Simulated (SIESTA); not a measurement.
Runs of SIESTA 5.4.2 on InGaP2. It takes space group R3m (No. 160, trigonal). The conventional cell has a = 4.055 Å, b = 4.055 Å, c = 19.903 Å, α = 90.00°, β = 90.00°, γ = 120.00°. In (site symmetry 3m) is surrounded by 4 P at 2.52 to 2.58 Å. Ga (site symmetry 3m) has 4 P at 2.38 to 2.45 Å as nearest neighbours. P (site symmetry 3m) is surrounded by 3 Ga at 2.45 Å and 1 In at 2.58 Å. P (site symmetry 3m) has 1 Ga at 2.38 Å and 3 In at 2.52 Å as nearest neighbours. The cell comes from a database or a generator and needn't be the stable form of this composition.

```tsv
task	level	potentials or basis	cell	gap on the mesh (eV)	pressure (GPa)	largest force (eV/Å)
single point	PBE	PseudoDojo 0.4 standard (PBE files), DZP (energy shift 0.003 Ry; two zetas on semicore shells)	as given	0.62	(b)	0.08
band structure	LDA	PseudoDojo 0.4 standard (LDA files), DZP (energy shift 0.003 Ry; two zetas on semicore shells)	as given	0.45	(a)	0.10
band structure	PBEsol	PseudoDojo 0.4 standard (PBEsol files), DZP (energy shift 0.003 Ry; two zetas on semicore shells)	as given	0.56	-2.3	0.08
single point	PBE	PseudoDojo 0.4 standard (PBE files), DZP (energy shift 0.003 Ry; two zetas on semicore shells)	atoms moved at random, drawn with an rms of 0.05 Å	0.59	0.7	1.16
```

Alike in all rows: no spin polarisation; k mesh 8 × 8 × 8; smearing fermi-dirac 0.05 eV; grid cutoff 800 Ry; energy shift 0.003 Ry.

Question: Fill in the values left out.

Answer: (a) -4.3; (b) 0.3.

Caveats: spin-orbit coupling is left out, which moves the levels of the heavy elements; the basis of atomic orbitals isn't converged, which shifts pressures, moduli and gaps.

A k mesh can miss the band edges, and the runs leave out spin-orbit coupling on Ga, In.

Wall-clock times with 4 atoms in the input: PBEsol band structure, 9.2 min; LDA band structure, 9.3 min; PBE single point (2 runs), 9.2 to 9.8 min each. They ran on one thread of Arm Neoverse V1. Launch command of the longest: `siesta InGaP2.fdf > InGaP2.out 2>&1`. The times give a sense of scale, and aren't a controlled comparison. The hosts were shared with other jobs.
